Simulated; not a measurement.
# BAs: a single-point run

The task is a single-point run on BAs. The structure is shown as the input types it.

Computed with an electronic-structure code (Kohn-Sham DFT, with the functional, basis and potentials that each input names (as first typed), unless a step's input says otherwise).

**1. Starting point**

Symmetry: F-43m, No. 216, cubic system. Conventional cell: a = 4.777 Å, b = 4.777 Å, c = 4.777 Å, α = 90.00°, β = 90.00°, γ = 90.00°. B (site symmetry -43m) is surrounded by 4 As at 2.07 Å. Around As (site symmetry -43m) lie 4 B at 2.07 Å.

As a file:

```
B As
1.0
     0.00000    2.38850    2.38850
     2.38850    0.00000    2.38850
     2.38850    2.38850    0.00000
B As
1 1
Direct
  0.00000 0.00000 0.00000
  0.75000 0.75000 0.75000
```

**2. Running it**

input.yaml reads:

```yaml
crystal:
  lattice:
    - [0.0, 2.3885, 2.3885]
    - [2.3885, 0.0, 2.3885]
    - [2.3885, 2.3885, 0.0]
  atoms:
    - { symbol: B, position: [0.0, 0.0, 0.0] }
    - { symbol: As, position: [0.75, 0.75, 0.75] }
kpoints:
  mp_grid: { grid: [15, 15, 15] }
  band_path:
    path:
      - [0.0, 0.0, 0.0]
      - [-0.5, -0.5, 0.0]
      - [-0.375, -0.375, 0.25]
      - [-0.375, 0.0, 0.375]
      - [0.0, 0.0, 0.0]
      - [0.0, 0.0, 0.5]
      - [-0.5, -0.25, 0.25]
      - [-0.5, -0.5, 0.0]
    npoints: 5
scf:
  occupations: { method: fermi_dirac, width: 0.03 }
  max_iter: 100
hamiltonian:
  xc: pbesol
  pseudopotentials: { kind: paw }
  hubbard: { sites: [{ species: B, l: p, u_eff: 40.0 }] }
output:
  forces: true
  stress: true
  eigenvalues: true
  efg: { contact_densities: true }
```

Command:

```bash
$ dft run input.yaml --threads 1 --pin off --max-ram 2048MiB --backend cpu --events-out ev --progress --plain --runs-dir out
```

Output:

```text
B: projections on atomic orbitals take those of the free atom [He] 2s2 2p1, of charge +0.00 (hamiltonian.pseudopotentials.projection_atoms); the dataset's partial waves leave at most 3.0e-9 of an orbital's norm unspanned inside its sphere
As: projections on atomic orbitals take those of the free atom [Ar] 3d10 4s2 4p3, of charge +0.00 (hamiltonian.pseudopotentials.projection_atoms); the dataset's partial waves leave at most 1.7e-6 of an orbital's norm unspanned inside its sphere
Engine: dft
Pseudopotentials: kind: paw
Pseudopotential: B, paw, valence charge 3, recommended cutoff 420 eV (normal)
Pseudopotential: As, paw, valence charge 15, recommended cutoff 420 eV (normal)
Functional definition: PBEsol
  exchange = pbesol_x
  correlation = pbesol_c
Crystal: 2 atoms, lattice volume = 27.252 Å³
Basis set: ecut = 420 eV, 531 PW (Γ), exchange–correlation on 48×48×48 points (8 copies of the dense FFT grid, shifted against one another)
Bands: 13, of which v1, the nominal top of the filled ones, is band 9 counted from 1 (8 counted from 0)
Symmetry: 24 space group operations
Space group: F-43m (ITA 216), of the structure as read, at distance tolerance 3.0e-5 Å
k-points: 120 of 3375 (time reversal used)
Non-local potential: B, projectors of the file, l = 0: 2, l = 1: 2, l = 2: 1
Non-local potential: As, projectors of the file, l = 0: 2, l = 1: 2, l = 2: 3, l = 3: 1
PAW form: soft (Blöchl's): semilocal exchange-correlation on the pseudo side does not see the compensation charge
PAW frozen core: B, regenerated for the run's functional, and the local potential with it (the file was generated under x = pbe(κ = 0.804, μ = 0.2195149727645171), c = pbe(β = 0.06672455060314922))
PAW frozen core: As, regenerated for the run's functional, and the local potential with it (the file was generated under x = pbe(κ = 0.804, μ = 0.2195149727645171), c = pbe(β = 0.06672455060314922))
PAW one-centre angular grid: B, 110 points (default); XC on 64 Gauss nodes
PAW one-centre angular grid: As, 590 points (default); XC on 64 Gauss nodes
Initial density: superposition of atomic densities (chi_scale 0.1, normalization cell, long waves kept (reshape's long-wave potential 0.00 eV rms))
Initial wavefunctions: pseudopotential atomic-orbital guess
Functional: x = pbesol(κ = 0.804, μ = 0.12345679012345678), c = pbesol(β = 0.046)
SCF iter   1: F=—  HF=-4942.153407 eV  |F-HF|=—  |Δ(HF+E_count)|=         —  Δρ=1.14e-1  dr2=4.68e0  ethr=3.10e-3  ⟨swp⟩=5.9  Hψ=8900  notcnv=0
preconditioner: auto → none  [insulator: Δε(μ)=0.264 eV  Ē_g=14.042 eV  σ=0.030 eV  W_gap=0.57  n_scr=8 (ndim 8)  ℏωp=20.1 eV  f_vac=0.000  D(μ)=0.18/eV (n_scr^D=0)  ε∞_Penn≈3.1]
SCF iter   2: F=—  HF=-4940.267516 eV  |F-HF|=—  |Δ(HF+E_count)|=    1.89e0  Δρ=3.34e-2  dr2=2.92e-1  ethr=3.10e-3  ⟨swp⟩=3.6  Hψ=4988  notcnv=0
SCF iter   3: F=—  HF=-4940.158240 eV  |F-HF|=—  |Δ(HF+E_count)|=   1.09e-1  Δρ=7.22e-3  dr2=1.44e-2  ethr=1.62e-3  ⟨swp⟩=2.6  Hψ=3224  notcnv=0
SCF iter   4: F=—  HF=-4940.155812 eV  |F-HF|=—  |Δ(HF+E_count)|=   2.43e-3  Δρ=2.65e-3  dr2=1.42e-3  ethr=7.97e-5  ⟨swp⟩=3.2  Hψ=3652  notcnv=0
SCF iter   5: F=—  HF=-4940.156632 eV  |F-HF|=—  |Δ(HF+E_count)|=   8.20e-4  Δρ=1.28e-4  dr2=3.36e-6  ethr=7.89e-6  ⟨swp⟩=2.4  Hψ=2584  notcnv=0
SCF iter   6: F=—  HF=-4940.156671 eV  |F-HF|=—  |Δ(HF+E_count)|=   3.91e-5  Δρ=9.61e-5  dr2=3.34e-6  ethr=5.56e-10  ⟨swp⟩=12.0  Hψ=11141  notcnv=0
SCF iter   7: F=—  HF=-4940.156681 eV  |F-HF|=—  |Δ(HF+E_count)|=   9.90e-6  Δρ=2.74e-5  dr2=1.60e-7  ethr=1.86e-8  ⟨swp⟩=3.7  Hψ=2623  notcnv=0
SCF iter   8: F=-4940.156681 eV  HF=-4940.156681 eV  |F-HF|=1.15e-9  |Δ(HF+E_count)|=   5.36e-8  Δρ=2.11e-6  dr2=1.37e-9  ethr=5.56e-10  ⟨swp⟩=7.6  Hψ=8038  notcnv=0
SCF 1 converged in 8 iterations: F = -4940.156681 eV  dr2 = 1.37e-9
NSCF: frozen V_eff on 36 k-points
SCF converged after 8 iterations
Free energy (F): -4940.156681 eV
Harris-Foulkes:  -4940.156681 eV  (|F-HF|=1.15e-9)
Internal energy: -4940.155250 eV  (E = F + TS)
E sigma→0 (E₀):  -4940.155966 eV
Entropy (-TS):   -0.001431 eV (-0.715 meV/atom)
Fermi energy:    13.814871 eV
--- Per-component energies (eV) ---
  E_band       = -144.303386
  E_kinetic    = 156.460234
  E_local      = -1730.941207  (includes V_loc(G=0)·N_el)
  E_nonlocal   = -656.427392
  E_hartree    = 979.220581
  E_xc         = -115.853959
  E_vxc        = -123.689872  (∫ρ·V_xc dr)
  E_hubbard    = 13.663020  (on-site DFT+U / exact-exchange correction)
  E_vhub       = 11.602825  (the Hubbard potential's part of the band-sum identity)
  E_paw        = -1861.482680  (= ΣΔE_a)
  E_vpaw       = 240.250368  (= ΣTr[D̂ρ^β])
  E_aug_tail   = 0.000010  (compensation charges beyond the density's cutoff)
  E_ewald      = -1725.774997
  E_core_change = 0.981140  (= ΣΔE_core)
  E_smearing   = -0.001431  (= −TS)
  E_closure    = 0.000000  (closes the sum)
  Σ components = -4940.156681   (vs F -4940.156681, Δ=0.00e0)
--- Forces (eV/Å), atoms counted from 1 ---
  atom   1  B     -0.00000000     0.00000000     0.00000000
  atom   2  As     0.00000000    -0.00000000     0.00000000
  max |Σ_I F_I| component: 5.27e-16 eV/Å
--- Stress (GPa, compression-positive) ---
       97.509666      -0.000000      -0.000000
       -0.000000      97.509666       0.000000
       -0.000000       0.000000      97.509666
  P = ⅓ Tr σ = 97.5097 GPa (975.097 kbar)
--- PAW observables at the nuclei: V_zz in 10²¹ V/m², potentials from the cell's mean, atoms counted from 1 ---
  atom   1  B  V_zz =    -0.000000   η = 0.0000   by run symmetry: forbidden
            electrostatic potential = -319.468207 V   contact ρ = 488.990522 e/Å³
  atom   2  As V_zz =    +0.000000   η = 0.0000   by run symmetry: forbidden
            electrostatic potential = -4521.621082 V   contact ρ = 235094.446328 e/Å³
--- Band table (eV; the first three rows and the last of 120) ---
  k-point 0: bands = ["-20.4147", "-20.4147", "-20.4147", "-20.4095", "-20.4095", "-4.3430", "13.8885", "13.8885", "13.8885", "14.6313", "20.9023", "24.3042", "24.3042"]
  k-point 1: bands = ["-20.4171", "-20.4156", "-20.4156", "-20.4086", "-20.4086", "-4.0922", "13.0399", "13.8629", "13.8629", "15.0929", "20.9672", "23.6073", "23.6073"]
  k-point 2: bands = ["-20.4227", "-20.4171", "-20.4171", "-20.4070", "-20.4070", "-3.5060", "11.6668", "13.7844", "13.7844", "15.4463", "21.1074", "22.8274", "22.8274"]
  k-point 119: bands = ["-20.4497", "-20.4322", "-20.4230", "-20.4013", "-20.3968", "1.3353", "4.7594", "9.2645", "11.6555", "18.0892", "19.3218", "21.1215", "25.4260"]
Occupation matrices written to <dir>
```

It took 7.9 s on 1 thread of Arm Neoverse V2, shared host; peak memory 0.36 GiB.

**3. Checking the result**

This run ends as converged, with warnings (filled band counts differ across k points). It gives a pressure of 98 GPa, which is large; a structure far from rest gives such values too, whatever the setting.

In the input, hamiltonian.hubbard.sites is [{species: B, l: p, u_eff: 40.0}]. The U is far outside the few eV that correlated shells need; it reshapes the shell's occupations.

To check: delete hamiltonian.hubbard.sites.

**4. Second run, to compare**

Level of this run: DFT, PBEsol, PAW with the program's default frozen-core files, scalar-relativistic.

Besides the cure, the input differs in scf.max_iter.

input.yaml: that of step 2 with these lines changed.

```diff
@@ -23,3 +23,2 @@
   occupations: { method: fermi_dirac, width: 0.03 }
-  max_iter: 100
 hamiltonian:
@@ -27,3 +26,2 @@
   pseudopotentials: { kind: paw }
-  hubbard: { sites: [{ species: B, l: p, u_eff: 40.0 }] }
 output:
```

Command:

```bash
$ dft run input.yaml --threads 1 --pin off --max-ram 2048MiB --backend cpu --events-out ev --progress --plain --runs-dir out
```

From the output:

```text
[...]
Basis set: ecut = 420 eV, 531 PW (Γ), exchange–correlation on 48×48×48 points (8 copies of the dense FFT grid, shifted against one another)
[...]
k-points: 120 of 3375 (time reversal used)
[...]
SCF iter   1: F=—  HF=-4965.770195 eV  |F-HF|=—  |Δ(HF+E_count)|=         —  Δρ=4.76e-3  dr2=8.53e-3  ethr=1.77e-3  ⟨swp⟩=5.9  Hψ=8774  notcnv=0
preconditioner: auto → none  [insulator: Δε(μ)=1.058 eV  Ē_g=12.378 eV  σ=0.030 eV  W_gap=1.00  n_scr=8 (ndim 8)  ℏωp=20.1 eV  f_vac=0.001  D(μ)=0.00/eV (n_scr^D=0)  ε∞_Penn≈3.6]
SCF iter   2: F=—  HF=-4965.767504 eV  |F-HF|=—  |Δ(HF+E_count)|=   2.69e-3  Δρ=1.00e-3  dr2=3.30e-4  ethr=4.74e-5  ⟨swp⟩=2.1  Hψ=3109  notcnv=0
[...]
SCF iter   5: F=-4965.767430 eV  HF=-4965.767430 eV  |F-HF|=1.27e-7  |Δ(HF+E_count)|=   3.66e-6  Δρ=2.74e-5  dr2=9.49e-8  ethr=2.39e-8  ⟨swp⟩=2.0  Hψ=2008  notcnv=0
SCF iter   6: F=-4965.767430 eV  HF=-4965.767430 eV  |F-HF|=4.95e-10  |Δ(HF+E_count)|=   1.36e-7  Δρ=1.50e-6  dr2=3.02e-10  ethr=5.27e-10  ⟨swp⟩=2.0  Hψ=5162  notcnv=0
[...]
SCF converged after 6 iterations
Free energy (F): -4965.767430 eV
[...]
E sigma→0 (E₀):  -4965.767430 eV
Fermi energy:    11.567056 eV
[...]
  P = ⅓ Tr σ = -0.7951 GPa (-7.951 kbar)
[...]
```

It took 5 s on 1 thread of Arm Neoverse V2, shared host; peak memory 0.37 GiB.

```
       run     ending                                         energy change  pressure (GPa)  gap (eV)  force (eV/Å)  cycles   time
 first try  converged  +12.81 eV/atom (U changed: no physical gain or loss)            97.5      0.00          0.00       8  7.9 s
second try  converged                                                     0            -0.8      1.09          0.00       6    5 s
```

**5. Summary of results**

| quantity | value |
| --- | --- |
| first try | converged, 8 SCF cycles |
| fault in the input | unphysical U |
| second try | converged, 6 SCF cycles |
| energy (zero set by the potentials) | -4965.7674 eV |
| pressure | -0.80 GPa |
| gap on the mesh | 1.09 eV |
| largest force | 0.000 eV/Å |

In words: Both runs converge, but their results differ; on mending, the pressure goes from 97.5 to -0.8 GPa, a gap of 1.09 eV opens on the mesh. Only the second answers the question as it was meant.
